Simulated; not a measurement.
**AgCl: ³⁷Cl nuclear quadrupole resonance**

Cell: an entry of the Crystallography Open Database (COD) (listed for 8.6 GPa), its atoms then relaxed with r2SCAN in this cell.

```cif
data_structure
_symmetry_space_group_name_H-M 'P 1'
_symmetry_Int_Tables_number 1
_cell_length_a 3.5300
_cell_length_b 4.0110
_cell_length_c 5.2430
_cell_angle_alpha 90.000
_cell_angle_beta 100.690
_cell_angle_gamma 90.000
_cell_volume 72.95
loop_
_atom_site_label
_atom_site_type_symbol
_atom_site_fract_x
_atom_site_fract_y
_atom_site_fract_z
_atom_site_occupancy
Ag1 Ag 0.13293 0.25000 0.20175 1
Ag2 Ag 0.86707 0.75000 0.79825 1
Cl3 Cl 0.33442 0.25000 0.72684 1
Cl4 Cl 0.66558 0.75000 0.27316 1
```

Atom numbers follow the list; atoms alike are taken as one site, whose name carries the number of the first.

Computed with an electronic-structure code: DFT, r2SCAN, plane waves and PAW, scalar-relativistic, 500 eV cutoff, Γ-centred 10×8×7 k-points, Fermi–Dirac smearing 0.01 eV.

³⁷Cl: I = 3/2, Q = -63.93 mb (year-2017 value). Static lattice, zero field.

Problem. Predict the zero-field ³⁷Cl lines of each site.

Solution. For I = 3/2 there is one line, ν = (|C_Q|/2)(1 + η²/3)^½.

```csv
site,atoms,V_zz (10²¹ V/m²),C_Q (MHz),η,line frequencies (MHz)
Cl,"3, 4",-3.52,5.44,0.06,2.72
```

Problem. And for Cl-35 (I = 3/2, Q = -81.12 mb) on Cl?

Solution. C_Q scales with Q to 6.91 MHz, with lines at 3.46 MHz.

At this cell the r2SCAN pressure is 8 GPa, so with r2SCAN the cell would grow if it were relaxed. Without spin–orbit coupling (the program notes it for Ag) the gradients can shift by some per cent, and by up to a factor of two, as the program warns.

The relaxation (6 steps) took 4.4 min of wall time (4.4 min of CPU time) and 0.97 GiB at its peak, on 1 thread of Arm Neoverse V2 (aarch64; 8 cores open to the job, memory cap 3.0 GiB, no GPU), a shared host with a load of 0.6 a core.
